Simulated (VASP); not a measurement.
LaSi3Ir:

```
CELL_PARAMETERS angstrom
-2.13900 2.13900 4.91500
2.13900 -2.13900 4.91500
2.13900 2.13900 -4.91500
ATOMIC_POSITIONS crystal
Ir 0.65530 0.65530 0.00000
La 0.00000 0.00000 0.00000
Si 0.41120 0.41120 0.00000
Si 0.26150 0.76150 0.50000
Si 0.76150 0.26150 0.50000
```

| Item | Value |
| --- | --- |
| Program | VASP 6.6.1 |
| Task | relaxation of cell and atoms |
| Functional | MS2 |
| Potentials or basis | VASP PAW PBE potentials, release 64 (Ir, La, Si) |
| Cutoff | 600 eV |
| k mesh | 7 × 7 × 7 |
| Occupations | gaussian, width 0.05 eV |
| Spin | no spin polarisation |

At the start: pressure -1.2 GPa; volume 17.99 Å³/atom.

Task: How do energy, volume and symmetry change on relaxing?

Result: Over 10 steps the energy falls by 3.1 meV/atom and the volume is 17.78 Å³/atom (-1.2 %); space group I4mm (No. 107, to 0.05 Å).

The path:
| step | energy change (eV) | largest force (eV/Å) | pressure (GPa) | volume (Å³) |
| --- | --- | --- | --- | --- |
| 1 | 0.0000 | 0.3922 | -1.18 | 89.95 |
| 2 | -0.0107 | 0.1880 | 1.26 | 88.24 |
| 3 | -0.0123 | 0.1478 | 0.59 | 88.68 |
| 4 | -0.0146 | 0.0998 | -0.38 | 89.10 |
| 5 | -0.0150 | 0.0565 | -0.13 | 88.99 |
| 6 | -0.0153 | 0.0228 | 0.03 | 88.87 |
| 7 | -0.0153 | 0.0112 | 0.00 | 88.89 |
| 8 | -0.0153 | 0.0104 | 0.00 | 88.89 |
| 9 | -0.0153 | 0.0052 | -0.01 | 88.89 |
| 10 | -0.0153 | 0.0029 | -0.01 | 88.89 |

Final structure:
```
Ir La Si
1.0
    -2.12947    2.12947    4.90060
     2.12947   -2.12947    4.90060
     2.12947    2.12947   -4.90060
Ir La Si
1 1 3
Direct
  0.65323 0.65323 0.00000
  0.99906 0.99906 0.00000
  0.41023 0.41023 0.00000
  0.26349 0.76349 0.50000
  0.76349 0.26349 0.50000
```

Caveat: the PAW data sets were made with another functional, which shifts forces and pressure a little.

Cost: the MS2 cell relaxation behind this (5 atoms in its input) took 38 min (wall time) on one MPI rank of Intel Xeon Platinum 8488C (Sapphire Rapids). The command was `mpirun -np 1 vasp_std > vasp.out`. The host was shared, so the time is rough.
